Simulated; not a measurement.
## LDA, PBE, PBEsol and r²SCAN on ZnNi

```
Zn Ni
1.0
     2.88913    0.00000    0.00000
     0.00000    2.88913    0.00000
     0.00000    0.00000    2.88913
Zn Ni
1 1
Direct
  0.50000 0.50000 0.50000
  0.00000 0.00000 0.00000
```

Atoms are numbered in the order listed.

The cell is the one relaxed in the Materials Project (mp-1486), not relaxed further here; entries there can be hypothetical.

Spin polarisation is left out, and whether a magnetic state lies lower isn't shown here.

One fixed cell is solved with several functionals by full-potential LAPW, scalar-relativistically. A positive pressure means that the functional wants a larger cell.

Sampling and basis: a Γ-centred 13×13×13 k mesh, Fermi–Dirac smearing of 0.08 eV, basis error target 1 meV/atom, no spin polarisation.

(1) One of the runs gave P (GPa) = -7.53, lowest level at Γ above −25 eV, from the valence-band top or, without a gap, the Fermi level (eV) = -10.11. Which setting was it?
A. PBE
B. r²SCAN
C. LDA
D. PBEsol

Answers

(1) D. The full set:
| setting | P (GPa) | lowest level at Γ above −25 eV, from the valence-band top or, without a gap, the Fermi level (eV) |
| --- | --- | --- |
| r²SCAN | -6.44 | -10.51 |
| LDA | -13.49 | -10.08 |
| PBEsol | -7.53 | -10.11 |
| PBE | 0.30 | -10.09 |

Cost: 4 timed runs behind this (inputs of 2 atoms) took 18 to 32 s of wall time each, on one thread of AMD EPYC 7R43 (Zen 3), where recorded. Some hosts were shared, so the times are rough. The program was a development build.
